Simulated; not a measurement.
**SnPt: the effect of target pressure**

Crystal: SnPt.

```
Pt Sn
1.0
     4.10140    0.00000    0.00000
    -2.05070    3.55192    0.00000
     0.00000    0.00000    5.44050
Pt Sn
2 2
Cartesian
  0.0000 0.0000 2.7203
  0.0000 0.0000 0.0000
  2.0507 1.1840 4.0804
  0.0000 2.3679 1.3601
```

Alike in all runs:

```yaml
Program: an electronic-structure code
Task: relaxation of cell and atoms
Functional: r2SCAN
Potentials_or_basis: built-in PAW
Cutoff: "500 eV (not typed: the program's choice for these potentials)"
k_mesh: 8 × 8 × 5
Occupations: fermi-dirac, width 0.05 eV
Spin: no spin polarisation
```

Each run relaxes the cell or the atoms first.

```tsv
target pressure	relaxed volume (Å³/atom)
0 GPa	20.29
2 GPa	20.02
5 GPa	19.66
10 GPa	19.13
20 GPa	18.27
30 GPa	?
```

**Question.** What does the run with target pressure 30 GPa give?

**Answer.** Relaxed volume 17.58 Å³/atom.

Worked out: In Murnaghan's law V^(-B') rises as a straight line in P. The other rows fit best with B' = 4.7, V0 = 20.29 Å³/atom and B0 = 148 GPa, which gives 17.59 Å³/atom at 30 GPa, against the run's 17.58.

Caveats: the plane-wave basis is chosen anew once the cell has moved, so the energies of steps on either side of that aren't comparable; the PAW data sets come from PBE, with cores solved anew for the run's functional, which leaves a small shift of forces and pressure.

Time and hardware: 6 timed runs behind this (r2SCAN cell relaxation; inputs of 4 atoms) needed 30 to 35 s of wall time each (median 33 s), on 2 threads of Arm Neoverse V2. Launch command: `dft run input.yaml --threads 2 --pin off --max-ram 5632MiB --backend cpu --events-out ev --progress --plain --runs-dir out`. The hosts were shared, so the times are rough. The program was a development build.
